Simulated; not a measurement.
**KSrVO4, one structure, two calculations**

Cell: a structure deposited in the COD whose atoms were relaxed with PBE, the cell held.

```cif
data_KSrVO4
_symmetry_space_group_name_H-M 'P2_12_12_1'
_symmetry_Int_Tables_number 19
_cell_length_a 5.8650
_cell_length_b 7.4910
_cell_length_c 10.0210
_cell_angle_alpha 90.000
_cell_angle_beta 90.000
_cell_angle_gamma 90.000
loop_
_atom_site_label
_atom_site_type_symbol
_atom_site_symmetry_multiplicity
_atom_site_Wyckoff_symbol
_atom_site_fract_x
_atom_site_fract_y
_atom_site_fract_z
K K 4 a 0.5172 0.5912 0.9234
Sr Sr 4 a 0.9793 0.2513 0.8015
V V 4 a 0.0167 0.4743 0.0846
O13 O 4 a 0.2645 0.9872 0.8301
O17 O 4 a 0.0708 0.2525 0.0619
O21 O 4 a 0.7444 0.9444 0.8259
O25 O 4 a 0.0070 0.5718 0.9285
```

One atom of each set is listed.

First run. All values are calculated (DFT, PBE, plane waves and PAW, scalar-relativistic, 420 eV cutoff, Γ-centred 4×3×2 k-points, Fermi–Dirac smearing 0.02 eV), not measured.

```
site  V_zz (10²¹ V/m²)     η
   K             -1.21  0.77
  Sr              4.65  0.88
   V             -1.84  0.98
 O13              1.23  0.59
 O17             -0.99  0.67
 O21              0.94  0.86
 O25              1.20  0.79
```

Second run. The same atoms and settings, except that the functional is r2SCAN and the cutoff is 500 eV.

Task: What does the second run give?

Result: 

```json
{"site": "K", "V_zz": "-1.29", "η": "0.79", "change of V_zz": "-0.08"}
{"site": "Sr", "V_zz": "4.70", "η": "0.87", "change of V_zz": "+0.05"}
{"site": "V", "V_zz": "1.85", "η": "1.00", "change of V_zz": "–"}
{"site": "O13", "V_zz": "1.45", "η": "0.57", "change of V_zz": "+0.22"}
{"site": "O17", "V_zz": "1.11", "η": "0.90", "change of V_zz": "–"}
{"site": "O21", "V_zz": "1.13", "η": "0.68", "change of V_zz": "+0.19"}
{"site": "O25", "V_zz": "1.45", "η": "0.63", "change of V_zz": "+0.25"}
```

The largest change of V_zz along a kept axis is on O25, from 1.20 to 1.45. In per cent, |V_zz| changes by +7 on K, +1 on Sr, +17 to +21 on O (all sites that start above 0.5, bar those whose gradient vanishes or changes sign or whose main axis turns by over 40°). Where |V_zz| stays above 0.1 and the axes keep their order, η moves most on O21, from 0.86 to 0.68. On V, O17 the largest principal value lies along another axis in the second run, so the two V_zz can't be compared directly.

Without spin–orbit coupling (the program notes it for Sr) the gradients can shift by some per cent, and by up to a factor of two, as the program warns.
For the second run: The largest force is 0.4 eV/Å, so the atoms aren't at the calculated equilibrium and relaxing them would move these values.

Time and hardware: of two timed runs behind this (inputs of 28 atoms), the shorter needed 4.9 min of wall time and the longer 7.2 min, on one thread of Arm Neoverse V1. Launch command: `dft run input.yaml --threads 1 --pin off --max-ram 3072MiB --backend cpu --events-out ev --progress --plain --runs-dir out`. The hosts were shared, so the times are rough. The program was a development build.
